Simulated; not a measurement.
# InGaO3: forces, levels, charges and fields

The system is InGaO3, a database structure at a slightly changed volume. Wanted, at the geometry given: its forces and stress, its levels, and how its atoms share the electrons.

Program: an electronic-structure code. Level of theory: DFT, PBE, no spin polarisation, plane waves, PAW. These are calculated values, not measurements.

## Step 1: The system as given

Symmetry: P6_3/mmc, No. 194, hexagonal system. Conventional cell: a = 3.281 Å, b = 3.281 Å, c = 11.934 Å, α = 90.00°, β = 90.00°, γ = 120.00°. O (site symmetry 3m) is surrounded by 1 Ga at 1.96 Å and 3 In at 2.15 to 2.16 Å. O (site symmetry -6m2) has 3 Ga at 1.89 Å as nearest neighbours. Ga (site symmetry -6m2) is surrounded by 5 O at 1.89 to 1.96 Å. In (site symmetry -3m) has 6 O at 2.15 to 2.16 Å as nearest neighbours.

Coordinates:

```
CELL_PARAMETERS angstrom
1.64051 2.84145 0.00000
-1.64051 2.84145 0.00000
0.00000 0.00000 11.93361
ATOMIC_POSITIONS crystal
O 0.33330 0.33340 0.08610
O 0.66660 0.66670 0.58610
O 0.33330 0.33340 0.41390
O 0.66670 0.66670 0.91390
O 0.00000 0.00000 0.25000
O 0.00000 0.00000 0.75000
Ga 0.33330 0.33340 0.25000
Ga 0.66660 0.66670 0.75000
In 0.00000 0.00000 0.00000
In 0.00000 0.00000 0.50000
```

It is a restart: the density comes from an earlier run on this cell.

## Step 2: The calculation

File input.yaml:

```yaml
crystal:
  lattice:
    - [1.640512, 2.841446, 0.0]
    - [-1.640512, 2.841446, 0.0]
    - [0.0, 0.0, 11.933611]
  atoms:
    - { symbol: O, position: [0.3333, 0.3334, 0.0861] }
    - { symbol: O, position: [0.6666, 0.6667, 0.5861] }
    - { symbol: O, position: [0.3333, 0.3334, 0.4139] }
    - { symbol: O, position: [0.6667, 0.6667, 0.9139] }
    - { symbol: O, position: [0.0, 0.0, 0.25] }
    - { symbol: O, position: [0.0, 0.0, 0.75] }
    - { symbol: Ga, position: [0.3333, 0.3334, 0.25] }
    - { symbol: Ga, position: [0.6666, 0.6667, 0.75] }
    - { symbol: In, position: [0.0, 0.0, 0.0] }
    - { symbol: In, position: [0.0, 0.0, 0.5] }
  symmetry: { tolerance: 0.0003 }
kpoints:
  mp_grid: { grid: [9, 9, 3], shift: [0, 0, 0] }
  band_path:
    path:
      - [0.0, 0.0, 0.0]
      - [0.49999991, -3.6e-07, 0.0]
      - [0.6666663, 0.33333279, 0.0]
      - [0.0, 0.0, 0.0]
      - [0.0, 0.0, 0.5]
      - [0.49999991, -3.6e-07, 0.5]
      - [0.6666663, 0.33333279, 0.5]
      - [0.0, 0.0, 0.5]
      - [0.49999991, -3.6e-07, 0.5]
      - [0.49999991, -3.6e-07, 0.0]
      - [0.6666663, 0.33333279, 0.5]
    npoints: 6
magnetization:
  spin_polarized: false
scf:
  occupations: { method: fermi_dirac }
  lower_state_search: "off"
  max_iter: 200
hamiltonian:
  pseudopotentials: { kind: paw }
  xc: pbe
basis:
  ecutwfc: 420
  fft_grid_basis: typed
output:
  forces: true
  stress: true
  eigenvalues: true
  bader: true
  populations: true
  elf: true
  write_potential: true
  volumetric_format: npy
  dos:
    e_range: [-12, 8]
    de: 0.05
    projected: { site_lists: { Ga: [Ga], In: [In], O: [O] } }
checkpoint:
  read: saved_state
```

Log:

```text
Warning: the atoms were moved onto the symmetric positions of the space group found under crystal.symmetry.tolerance 3.0e-4 (fractional; no operation is sought that the atoms, as they stand in a round, miss by more than twice it, and no atom is moved by as much as it), and the run uses the moved positions. Before a round's move an operation carried an atom to 3.61e-4 Å from where it should land, the largest such distance. Atom 0 (counting from 0) moved farthest, by 1.89e-4 Å; the longest move in fractions of the cell, of whichever atom, is 0.24 of the tolerance, in 1 round. To run the atoms as typed, lower crystal.symmetry.tolerance until the operations that they miss are no longer found, or set crystal.symmetry.detect: false (a key that needs symmetry detection or time reversal refuses this as the deck is read). The positions used, in the order of the run's atom list: position: [0.3333333333333333, 0.3333333333333333, 0.0861]; position: [0.6666666666666666, 0.6666666666666667, 0.5861]; position: [0.3333333333333333, 0.3333333333333333, 0.4139]; position: [0.6666666666666666, 0.6666666666666667, 0.9139]; position: [-4.62479989200848e-18, -4.258881658794622e-18, 0.25]; position: [-4.62479989200848e-18, -4.258881658794622e-18, 0.75]; position: [0.33333333333333337, 0.3333333333333333, 0.25]; position: [0.6666666666666666, 0.6666666666666667, 0.75]; position: [-4.62479989200848e-18, -4.258881658794622e-18, 0.0]; position: [-4.62479989200848e-18, -4.258881658794622e-18, 0.5]; The lattice was moved too: crystal.lattice misses the space group found at crystal.symmetry.tolerance 3.0e-4 in a digit that the deck types, which is why this is a warning: making the lattice exact moves one of its numbers by a whole unit of that number's last typed decimal, or more. The operation that it misses by the most changes a squared length by the fraction 2.52e-6. The run uses the lattice that is a stretch of the typed one, with no rotation, onto the one that keeps every operation to a double's rounding (on a very oblique basis the stretch itself rounds by more); the deck's lattice vector that moved farthest moved by 2.39e-6 Å. To run the lattice as typed, set crystal.symmetry.tolerance under 2.52e-6, the least fraction by which an operation that the lattice misses changes a squared length (the same key also sets how far an atom may lie from its image, so lowering it can lose operations that the atoms keep only within it), or set crystal.symmetry.detect: false, as for the atoms. crystal.lattice made exact, in Å and degrees: [[1.6405108064943268, 2.841448067213969, 0.0], [-1.6405108064943268, 2.841448067213969, 0.0], [0.0, 0.0, 11.933611]]. Pasted over the deck's crystal.lattice, beside positions in fractional coordinates, it runs the same cell (given as lengths and angles, that cell in the form's own orientation, a rigid turn of the misfit's size from the one run here, for which a checkpoint.post_process_only pass over this run's state can be refused: where this run relaxes nothing, give such a pass this deck's own crystal.lattice, as typed; behind a relaxation, as crystal.lattice, the state's own cell, identity.cell in its checkpoint.json), and a matrix so pasted ends this notice, except on a very skew basis of the lattice, where the rounding of the pasted numbers themselves can read as a misfit: the cell is then moved again, and that move is told again. The lattice as run is in this notice's lattice.as_run_ang field (Run.prep()["deck_notices"] in Python, the deck_notice line of an events file, deck_notices of dft run --dry-run=json, or deck_notices in record.json in the deck's checkpoint.write directory).
Warning: checkpoint.read: basis.xc_grid differs: saved 1, current 2 (points along each axis for each point of the dense box; where the key is left out runs that use forces, runs that use the stress, dielectric runs by a finite field, finite-displacement phonons, runs of phonons.displacement_patterns under a GGA or a meta-GGA, phonons by method: dfpt, dielectric runs by the response, runs on support functions, runs on PAW files under a meta-GGA or a hybrid on one, runs at kind: all_electron or under a hybrid on a GGA, runs under a text's formulas of a gradient, and runs on PAW files that evaluate rPW86 or Becke's exchange or LYP's correlation can take a finer level, which can go by the root key accuracy; a number is taken as typed: the saved number, typed, holds this deck to the state's level, where the deck is accepted there); the SCF iterates at this deck's level from the saved density; a trajectory continued from that state goes on on another energy surface; basis.xc_grid: 1, typed and accepted, keeps it on the saved one
Warning: RAYON_NUM_THREADS=1 ignored (pool sized by the plan → 1); use --threads N
Engine: dft, aarch64-unknown-linux-gnu
Pseudopotentials: kind: paw
Pseudopotential: O, paw, valence charge 6, recommended cutoff 420 eV (normal), O.paw
Pseudopotential: Ga, paw, valence charge 13, recommended cutoff 420 eV (normal), Ga.paw
Pseudopotential: In, paw, valence charge 13, recommended cutoff 420 eV (normal), In.paw
Functional definition: PBE
  parameter kappa = 0.804
  parameter beta = 0.06672455060314922
  exchange = pbe_x(kappa = kappa, mu = beta*pi^2/3)
  correlation = pbe_c(beta = beta)
Crystal: 10 atoms, lattice volume = 111.255 Å³
Basis set: ecut = 420 eV, 2199 PW (Γ), exchange–correlation on 48×48×160 points (8 copies of the dense FFT grid, shifted against one another)
Bands: 54, of which v1, the nominal top of the filled ones, is band 44 counted from 1 (43 counted from 0)
Symmetry: 24 space group operations
Space group: P63/mmc (ITA 194), of the structure as read, at distance tolerance 1.4e-3 Å
k-points: 24 of 243
Non-local potential: O, projectors of the file, l = 0: 2, l = 1: 2, l = 2: 1
Non-local potential: Ga, projectors of the file, l = 0: 2, l = 1: 2, l = 2: 3, l = 3: 1
Non-local potential: In, projectors of the file, l = 0: 2, l = 1: 2, l = 2: 2, l = 3: 2
PAW form: soft (Blöchl's): semilocal exchange-correlation on the pseudo side does not see the compensation charge
PAW one-centre angular grid: O, 110 points (default); XC on 64 Gauss nodes
PAW one-centre angular grid: Ga, 590 points (default); XC on 64 Gauss nodes
PAW one-centre angular grid: In, 590 points (default); XC on 64 Gauss nodes
Initial density: read from a saved state, or passed on in memory by an earlier SCF of this step, an earlier step, the calling program or the single point that the run made first
Initial wavefunctions: pseudopotential atomic-orbital guess
Functional: x = pbe(κ = 0.804, μ = 0.2195149727645171), c = pbe(β = 0.06672455060314922)
iter 1 solved again at ethr=1.79e-7 eV; its pass at ethr=3.10e-3 eV (dr2=1.57e-4 eV) is discarded
SCF iter   1: F=—  HF=-22168.032949 eV  |F-HF|=—  |Δ(HF+E_count)|=         —  Δρ=5.56e-4  dr2=1.43e-4  ethr=1.79e-7  ⟨swp⟩=3.2  Hψ=8302  notcnv=0
preconditioner: auto → Resta (q_TF=auto, 2.624 Å⁻¹)  ε∞=4.7  [insulator: Δε(μ)=1.926 eV  Ē_g=17.197 eV  σ=0.100 eV  W_gap=1.00  n_scr=38 (ndim 8)  ℏωp=33.0 eV  f_vac=0.036  D(μ)=0.00/eV (n_scr^D=0)  ε∞_Penn≈4.7]
SCF iter   2: F=—  HF=-22168.033632 eV  |F-HF|=—  |Δ(HF+E_count)|=   6.83e-4  Δρ=2.94e-4  dr2=4.97e-5  ethr=1.62e-7  ⟨swp⟩=2.8  Hψ=2309  notcnv=0
SCF iter   3: F=—  HF=-22168.033865 eV  |F-HF|=—  |Δ(HF+E_count)|=   2.34e-4  Δρ=9.99e-5  dr2=1.11e-5  ethr=5.64e-8  ⟨swp⟩=2.0  Hψ=2281  notcnv=0
SCF iter   4: F=—  HF=-22168.033861 eV  |F-HF|=—  |Δ(HF+E_count)|=   3.92e-6  Δρ=4.01e-5  dr2=9.49e-7  ethr=1.27e-8  ⟨swp⟩=2.0  Hψ=2214  notcnv=0
SCF iter   5: F=—  HF=-22168.033865 eV  |F-HF|=—  |Δ(HF+E_count)|=   3.56e-6  Δρ=1.74e-5  dr2=2.05e-7  ethr=1.08e-9  ⟨swp⟩=2.0  Hψ=2346  notcnv=0
SCF iter   6: F=-22168.033865 eV  HF=-22168.033865 eV  |F-HF|=3.20e-8  |Δ(HF+E_count)|=   3.70e-7  Δρ=4.10e-6  dr2=1.63e-8  ethr=1.14e-10  ⟨swp⟩=9.7  Hψ=8375  notcnv=0
SCF 1 converged in 6 iterations: F = -22168.033865 eV  dr2 = 1.63e-8
NSCF: frozen V_eff on 61 k-points
SCF converged after 6 iterations
Free energy (F): -22168.033865 eV
Harris-Foulkes:  -22168.033865 eV  (|F-HF|=3.20e-8)
Internal energy: -22168.033853 eV  (E = F + TS)
E sigma→0 (E₀):  -22168.033859 eV
Entropy (-TS):   -0.000012 eV (-0.001 meV/atom)
Fermi energy:    10.547889 eV
--- Per-component energies (eV) ---
  E_band       = 32.696742
  E_kinetic    = 1786.955330
  E_local      = -7303.203437  (includes V_loc(G=0)·N_el)
  E_nonlocal   = 1899.859532
  E_hartree    = 3111.369649
  E_xc         = -1007.910388
  E_vxc        = -876.949815  (∫ρ·V_xc dr)
  E_paw        = -13269.777656  (= ΣΔE_a)
  E_vpaw       = -1696.721129  (= ΣTr[D̂ρ^β])
  E_aug_tail   = 0.014713  (compensation charges beyond the density's cutoff)
  E_ewald      = -7385.341596
  E_smearing   = -0.000012  (= −TS)
  E_closure    = 0.000000  (closes the sum)
  Σ components = -22168.033865   (vs F -22168.033865, Δ=0.00e0)
--- Forces (eV/Å), atoms counted from 1 ---
  atom   1  O     -0.00000000     0.00000000     0.48707191
  atom   2  O      0.00000000     0.00000000     0.48707191
  atom   3  O     -0.00000000     0.00000000    -0.48707191
  atom   4  O      0.00000000     0.00000000    -0.48707191
  atom   5  O      0.00000000     0.00000000     0.00000000
  atom   6  O      0.00000000     0.00000000    -0.00000000
  atom   7  Ga    -0.00000000    -0.00000000     0.00000000
  atom   8  Ga     0.00000000     0.00000000    -0.00000000
  atom   9  In     0.00000000    -0.00000000     0.00000000
  atom  10  In     0.00000000    -0.00000000     0.00000000
  max |Σ_I F_I| component: 4.16e-17 eV/Å
--- Stress (GPa, compression-positive) ---
       15.859380      -0.000000      -0.000000
       -0.000000      15.859380       0.000000
       -0.000000       0.000000      12.934696
  P = ⅓ Tr σ = 14.8845 GPa (148.845 kbar)
--- Band table (eV; the first three rows and the last of 24) ---
  k-point 0: bands = ["-9.2669", "-8.9944", "-8.5044", "-8.1105", "-7.2280", "-7.2125", "-3.6657", "-3.6657", "-3.6648", "-3.6648", "-3.2601", "-3.2352", "-3.2352", "-3.2039", "-3.2039", "-2.9688", "-2.9688", "-2.9357", "-2.9357", "-2.8113", "-2.6444", "-2.5055", "-2.5055", "-2.5046", "-2.5046", "-2.3633", "4.5829", "5.0671", "5.6452", "6.8137", "7.1537", "7.1537", "7.2832", "7.2832", "7.5941", "8.2002", "8.2002", "8.3836", "8.3836", "8.9364", "8.9364", "8.9787", "8.9787", "9.1248", "11.2828", "13.5497", "13.8120", "15.1598", "15.7055", "16.3378", "20.1369", "20.1369", "20.4815", "20.4815"]
  k-point 1: bands = ["-9.2175", "-9.0899", "-8.3800", "-8.1918", "-7.2235", "-7.2158", "-3.6655", "-3.6655", "-3.6650", "-3.6650", "-3.2281", "-3.2281", "-3.2125", "-3.2125", "-3.1775", "-2.9784", "-2.9597", "-2.9597", "-2.9433", "-2.9433", "-2.5186", "-2.5053", "-2.5053", "-2.5048", "-2.5048", "-2.4033", "4.6654", "4.8831", "5.9301", "6.4401", "7.1827", "7.1827", "7.2469", "7.2469", "8.0396", "8.2482", "8.2482", "8.3389", "8.3389", "8.7306", "8.9486", "8.9486", "8.9696", "8.9696", "11.7646", "12.7022", "14.4814", "14.9817", "15.8635", "16.1813", "20.2078", "20.2078", "20.3763", "20.3763"]
  k-point 2: bands = ["-9.1724", "-8.9260", "-8.4120", "-8.0620", "-7.2969", "-7.2864", "-3.6456", "-3.6438", "-3.6351", "-3.6342", "-3.2421", "-3.2330", "-3.2211", "-3.2173", "-3.2064", "-3.0404", "-2.9230", "-2.8941", "-2.8389", "-2.7745", "-2.5893", "-2.5108", "-2.5093", "-2.4922", "-2.3829", "-2.3597", "4.6319", "4.6990", "5.7423", "5.9600", "6.9034", "6.9547", "7.1045", "7.1698", "7.6625", "7.7666", "8.0385", "8.2725", "8.3519", "8.7274", "8.7866", "8.9515", "9.0216", "9.2693", "12.0981", "13.8620", "14.0884", "15.3177", "16.1822", "16.7727", "19.4970", "19.9634", "20.4772", "20.6967"]
  k-point 23: bands = ["-8.1837", "-8.1803", "-7.8731", "-7.8731", "-7.6663", "-7.6663", "-3.3851", "-3.3851", "-3.3558", "-3.3558", "-3.3149", "-3.3088", "-3.2641", "-3.2641", "-2.7308", "-2.7218", "-2.6369", "-2.6369", "-2.6229", "-2.6229", "-2.4767", "-2.4620", "-2.0377", "-2.0377", "-1.9487", "-1.9487", "3.1165", "3.1165", "4.2402", "4.2402", "4.2671", "4.4026", "5.8325", "5.8325", "6.3886", "6.7007", "6.7007", "6.7939", "8.2951", "8.2951", "8.6954", "8.9690", "9.0680", "9.0680", "16.7250", "16.8083", "17.7435", "17.7435", "18.1562", "18.1562", "19.5719", "19.5719", "19.9622", "20.2207"]
--- Löwdin populations: 10 sites ---
  site symbol       q [e]
     0      O      6.7188
     1      O      6.7188
     2      O      6.7188
     3      O      6.7188
     4      O      6.6594
     5      O      6.6594
     6     Ga     11.9859
     7     Ga     11.9859
     8     In     11.7856
     9     In     11.7856
  spilling = 0.002990 (of n_electrons = 88.000000)
--- Bader charges: 10 sites ---
  site symbol  charge [e]  shift [e]
     0      O     -1.2519     0.0032
     1      O     -1.2519     0.0032
     2      O     -1.2519     0.0032
     3      O     -1.2519     0.0032
     4      O     -1.2867     0.0091
     5      O     -1.2867     0.0091
     6     Ga      1.9022     0.0135
     7     Ga      1.9022     0.0135
     8     In      1.8884     0.0021
     9     In      1.8883     0.0021
  estimated error of the sums over rays = 6.2e-4 e
```

It took 90 s on 1 thread, shared host; peak memory 0.49 GiB.

## Step 3: How far from equilibrium

Sizes of the largest forces and where they point against the nearest neighbour:

| atom | force (eV/Å) | nearest | distance (Å) | direction |
| --- | --- | --- | --- | --- |
| O2 | 0.487 | Ga8 | 1.96 | towards it |
| O1 | 0.487 | Ga7 | 1.96 | towards it |
| O3 | 0.487 | Ga7 | 1.96 | towards it |
| O4 | 0.487 | Ga8 | 1.96 | towards it |

Diagonalising the stress gives 12.93, 15.86, 15.86 GPa, so P = 14.88 GPa (positive in compression).

## Step 4: Bands along the path

bands.tsv at the labelled points (eV, zero at the valence-band top on the mesh):

| point | band 42 | band 43 | band 44 | band 45 | band 46 |
| --- | --- | --- | --- | --- | --- |
| Γ | -0.38 | -0.38 | -0.23 | 1.93 | 4.19 |
| M | -0.34 | -0.31 | -0.12 | 5.90 | 6.12 |
| K | -0.28 | -0.22 | -0.22 | 7.33 | 7.49 |
| Γ | -0.38 | -0.38 | -0.23 | 1.93 | 4.19 |
| A | -0.40 | -0.40 | -0.40 | 2.86 | 2.86 |
| L | -0.30 | -0.21 | -0.21 | 5.95 | 5.95 |
| H | -0.51 | -0.32 | -0.32 | 7.41 | 7.41 |
| A | -0.40 | -0.40 | -0.40 | 2.86 | 2.86 |
| L | -0.30 | -0.21 | -0.21 | 5.95 | 5.95 |
| M | -0.34 | -0.31 | -0.12 | 5.90 | 6.12 |
| H | -0.51 | -0.32 | -0.32 | 7.41 | 7.41 |

The same bands between the corners:

```
distance (1/Å)  band 44  band 45
          0.00    -0.23     1.93
          0.37    -0.03     3.45
          0.74    -0.07     5.45
          1.11    -0.12     5.90
          1.32    -0.25     6.28
          1.53    -0.25     7.02
          1.74    -0.22     7.33
          2.17    -0.13     6.48
          2.60    -0.06     3.82
          3.02    -0.23     1.93
          3.11    -0.35     2.06
          3.20    -0.39     2.41
          3.28    -0.40     2.86
          3.65    -0.27     3.92
          4.02    -0.25     5.70
          4.39    -0.21     5.95
          4.60    -0.21     6.37
          4.82    -0.30     7.12
          5.03    -0.32     7.41
          5.45    -0.19     6.59
          5.88    -0.13     4.22
          6.30    -0.40     2.86
          6.67    -0.27     3.92
          7.04    -0.25     5.70
          7.41    -0.21     5.95
          7.50    -0.16     5.92
          7.59    -0.13     5.91
          7.67    -0.12     5.90
          7.90    -0.24     6.29
          8.13    -0.24     7.07
          8.36    -0.32     7.41
```

## Step 5: Total and projected density of states

States per cell by energy window, from dos.tsv and pdos.tsv (tetrahedra; eV from the Fermi level):

| from | to | total | Ga p | O p |
| --- | --- | --- | --- | --- |
| -5.5 | -5.0 | 2.33 | 0.19 | 1.66 |
| -5.0 | -4.5 | 3.34 | 0.33 | 2.54 |
| -4.5 | -4.0 | 2.43 | 0.19 | 1.91 |
| -4.0 | -3.5 | 2.91 | 0.14 | 2.38 |
| -3.5 | -3.0 | 3.03 | 0.10 | 2.57 |
| -3.0 | -2.5 | 2.37 | 0.05 | 2.08 |
| -2.5 | -2.0 | 3.83 | 0.06 | 3.45 |
| -2.0 | -1.5 | 4.12 | 0.03 | 3.85 |
| -1.5 | -1.0 | 4.21 | 0.01 | 4.06 |
| -1.0 | -0.5 | 0.00 | 0.00 | 0.00 |
| -0.5 | 0.0 | 0.00 | 0.00 | 0.00 |
| 0.0 | 0.5 | 0.00 | 0.00 | 0.00 |
| 0.5 | 1.0 | 0.00 | 0.00 | 0.00 |
| 1.0 | 1.5 | 0.03 | 0.00 | 0.00 |
| 1.5 | 2.0 | 0.08 | 0.00 | 0.01 |
| 2.0 | 2.5 | 0.11 | 0.01 | 0.02 |
| 2.5 | 3.0 | 0.20 | 0.02 | 0.05 |

On the mesh the valence top lies at -1.19 eV and the conduction bottom at 0.73 eV on this scale.

## Step 6: Charges

By element, from the tables in the log (a charge is positive for electrons lost): Löwdin charges also hold the electrons that the projection spills.

| element | atoms | Bader charge (e) | Bader volume (Å³) | Löwdin charge (e) |
| --- | --- | --- | --- | --- |
| O | 6 | -1.29 to -1.25 | 11.9 to 12.4 | -0.72 to -0.66 |
| Ga | 2 | +1.90 | 8.2 | +1.01 |
| In | 2 | +1.89 | 11.3 | +1.21 |

Löwdin charges rest on a small set of atomic orbitals that misses 0.3 % of the electrons, so they need not add up to the cell's charge and can differ from Bader's even in sign.

## Step 7: Maps of the fields

Maps in the plane spanned by a and b at height 0.750 along c (axes of the input's cell), one cell: a runs left to right (10 points from zero), b bottom to top (10 points), 60° apart. Near the nuclei they are pseudo-fields.

Valence density. Values in e/Å³, 10 rows by 10 columns:
```
 5.28  5.29  2.36  0.81  0.64  1.11  1.11  0.64  0.81  2.36
 1.54  2.18  1.54  0.81  0.87  4.25 11.40  4.25  0.87  0.81
 0.47  0.58  0.58  0.47  0.64  4.25 35.50 35.50  4.25  0.64
 0.31  0.21  0.20  0.21  0.31  1.11 11.50 35.50 11.40  1.11
 0.31  0.12  0.08  0.08  0.12  0.31  1.11  4.25  4.25  1.11
 0.31  0.12  0.06  0.04  0.06  0.12  0.31  0.64  0.87  0.64
 0.47  0.21  0.08  0.04  0.04  0.08  0.21  0.47  0.81  0.81
 1.54  0.58  0.20  0.08  0.06  0.08  0.20  0.58  1.54  2.36
 5.28  2.18  0.58  0.21  0.12  0.12  0.21  0.58  2.18  5.29
 7.69  5.28  1.54  0.47  0.31  0.31  0.31  0.47  1.54  5.28
```

ELF. Ten even steps from '0' (0.01) to '9' (0.81):
```
7796211269
9996200026
5885200002
1343110001
2111121001
1100011222
5310013566
9841014899
7983113897
2795121597
```

Atoms within 0.2 Å of the plane, in fractions of a and b: O at (0.00, 0.00), Ga at (0.67, 0.67).

Scans along the contacts give these minima of the density:

| contact | length (Å) | minimum at (fraction) | density (e/Å³) | ELF |
| --- | --- | --- | --- | --- |
| O5–Ga7 | 1.894 | deep in a PAW sphere | – | – |
| O1–In9 | 2.155 | 0.50 | 0.526 | 0.16 |

## Step 8: Summary of results

| quantity | value |
| --- | --- |
| largest force | 0.487 eV/Å on O |
| pressure | 14.9 GPa |
| formation energy (elements from separate runs) | -1.65 eV/atom |
| gap (mesh and path) | 1.92 eV, indirect |
| least direct gap | 2.16 eV |
| Bader charges | O -1.29 to -1.25, Ga +1.90, In +1.89 e |

What this shows: The levels show a gap of 1.92 eV, with the least direct gap at 2.16 eV; within 0.7 eV of the edges the states project mainly on O p (95 %) below and O s (30 %), Ga s (28 %) and In s (22 %) above. Gaps from semilocal functionals tend to lie below the measured ones. O feels the largest force, 0.49 eV/Å, so the positions are not relaxed. By Bader's partition Ga gives up most (+1.90 e) and O takes most (-1.26 e). The pressure of 14.9 GPa says the cell is too small, and unequal principal stresses would change its shape.
